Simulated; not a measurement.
**Li₃ClO: energy along a strain**

Li₃ClO, Pm-3m, a = 3.908 Å (as given, not relaxed at this level: -0.9 GPa). The structure is a Materials Project entry; whether it is the stable form wasn't checked. The program: PBE, PAW, 420 eV, Γ-centred 6×6×6 mesh on 5 atoms, Gaussian smearing 0.05 eV; no spin polarisation. Cell vectors (Å): 3.908 0.000 0.000; 0.000 3.908 0.000; 0.000 0.000 3.908. The cell is strained by x per cent times the pattern (1 0 0 0 0 0) in the order xx yy zz yz xz xy (engineering shears), with fractional coordinates held. y is the free energy over the start, V0 = 11.940 Å³/atom.

| x (%) | y (meV/atom) |
| --- | --- |
| -2.00 | ? |
| -1.50 | -0.21 |
| -1.00 | -0.32 |
| -0.50 | -0.25 |
| 0.00 | 0.00 |
| 0.50 | 0.40 |
| 1.00 | 0.96 |
| 1.50 | 1.66 |
| 1.75 | 2.07 |
| 2.00 | 2.51 |

Question: Fit y = c1 x + c2 x² + c3 x³ to the other rows, get the stiffness along the pattern, and predict the missing energy.

Answer: Least squares on the rows shown. y = 0.6480 x + 0.3226 x² − 0.009812 x³. The clamped-ion stiffness p·C·p = 2 × 3.226 eV × 160.2 / 11.940 Å³ = 87 GPa, which is C11 in these axes (second derivative at the start, which stands under stress). At x = -2.00 the fit asked for gives 0.07 meV/atom. The run gave 0.07 meV/atom, the same to the digits shown.

Run times: 10 of the runs behind this (PBE single point; inputs of 5 atoms) took 1.6 to 2.8 s of wall time each (median 2.8 s), on one thread (processor not recorded). Launch command: `dft run input.yaml --threads 1 --pin off --max-ram 1228MiB --backend cpu --events-out ev --progress --plain --runs-dir out`. The program was a development build.
